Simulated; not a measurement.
## TlCl: the effect of target pressure

TlCl:

```
Tl Cl
1.0
     3.83400    0.00000    0.00000
     0.00000    3.83400    0.00000
     0.00000    0.00000    3.83400
Tl Cl
1 1
Cartesian
  0.0000 0.0000 0.0000
  1.9170 1.9170 1.9170
```

Alike in all runs:

| Item | Value |
| --- | --- |
| Program | unnamed code |
| Task | relaxation of cell and atoms |
| Functional | PBEsol |
| Potentials or basis | all-electron LAPW, scalar-relativistic |
| Basis error allowed | 0.001 eV/atom |
| k mesh | 7 × 7 × 7 |
| Occupations | fermi-dirac, width 0.05 eV |
| Spin | no spin polarisation |

Each run relaxes the cell or the atoms first.

Task: One run gave: relaxed volume 18.32 Å³/atom; gap on the mesh 0.93 eV. Which target pressure did it use?
A. 10 GPa
B. 0 GPa
C. 30 GPa
D. 5 GPa
E. 20 GPa

Result: C.

```tsv
target pressure	relaxed volume (Å³/atom)	gap on the mesh (eV)
0 GPa	26.77	2.35
5 GPa	23.71	2.19
10 GPa	21.93	1.86
20 GPa	19.73	1.34
30 GPa	18.32	0.93
```

Caveats: spin-orbit coupling is left out, which as a rule narrows the gap of such compounds by several tenths of an eV; an odd mesh through Γ misses points on the zone boundary, where band edges often lie; the volume moved by over 15 % (some runs).

Time and hardware: 5 timed runs behind this (PBEsol cell relaxation; inputs of 2 atoms) took 26 to 38 s of wall time each (median 32 s), on one thread of Arm Neoverse N1. Launch command: `dft run input.yaml --threads 1 --pin off --max-ram 3072MiB --backend cpu --events-out ev --progress --plain --runs-dir out`. The hosts were shared, so the times are rough. The program was a development build.
